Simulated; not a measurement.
# RbAlH₈N₄ — 87Rb NMR of the central transition

Cell: a Materials Project structure (computed, not necessarily an observed phase), taken as it stands.

```cif
data_RbAlH8N4
_symmetry_space_group_name_H-M 'P4/n:1'
_symmetry_Int_Tables_number 85
_cell_length_a 7.2469
_cell_length_b 7.2469
_cell_length_c 5.2668
_cell_angle_alpha 90.000
_cell_angle_beta 90.000
_cell_angle_gamma 90.000
loop_
_atom_site_label
_atom_site_type_symbol
_atom_site_symmetry_multiplicity
_atom_site_Wyckoff_symbol
_atom_site_fract_x
_atom_site_fract_y
_atom_site_fract_z
Rb Rb 2 c 0.0000 0.5000 0.2301
Al Al 2 a 0.5000 0.5000 0.0000
H5 H 8 g 0.8183 0.9649 0.3991
H13 H 8 g 0.7151 0.8276 0.1961
N N 8 g 0.8309 0.9031 0.2269
```

One atom of each set is listed.

All values are calculated (DFT, PBE, plane waves and PAW, scalar-relativistic, 420 eV cutoff, Γ-centred 4×4×5 k-points, Fermi–Dirac smearing 0.02 eV), not measured.

87Rb has I = 3/2 and Q = 133.5 mb (Pyykkö 2018); at 16.4 T its Larmor frequency is ν₀ = 229.3 MHz. Only the quadrupole interaction is simulated: positions count from each site's isotropic chemical shift, and shift anisotropy, dipolar and J coupling are left out.

Q: Give C_Q, η, the quadrupolar product P_Q = |C_Q|(1 + η²/3)^½, the second-order isotropic shift and the breadth of the pattern (static powder) for each Rb site.

A: 

```tsv
site	first shell	C_Q (MHz)	η	P_Q (MHz)	δ_QIS (ppm)	breadth (kHz)
Rb	12 N at 3.17–3.80 Å	18.0	0.00	18.0	-153	183
```

δ_QIS = −(ν_Q²/30ν₀²)[I(I+1) − 3/4](1 + η²/3) × 10⁶ ppm with ν_Q = 3|C_Q|/[2I(2I−1)]; it falls as 1/B₀² in ppm, and the breadth as 1/B₀ in kHz.

An axis of threefold or higher order runs through Rb, so V_zz lies along it and η is zero.

Without spin–orbit coupling (the program notes it for Rb) the gradients can shift by some per cent, and by up to a factor of two, as the program warns.

The run took 30 s of wall time (30 s of CPU time) and 0.71 GiB at its peak, on 1 thread of Intel Xeon Platinum 8259CL CPU @ 2.50GHz (Skylake/Cascade Lake) (x86_64; 48 cores open to the job, memory cap 2.5 GiB, no GPU), a shared host with a load of 0.6 a core.
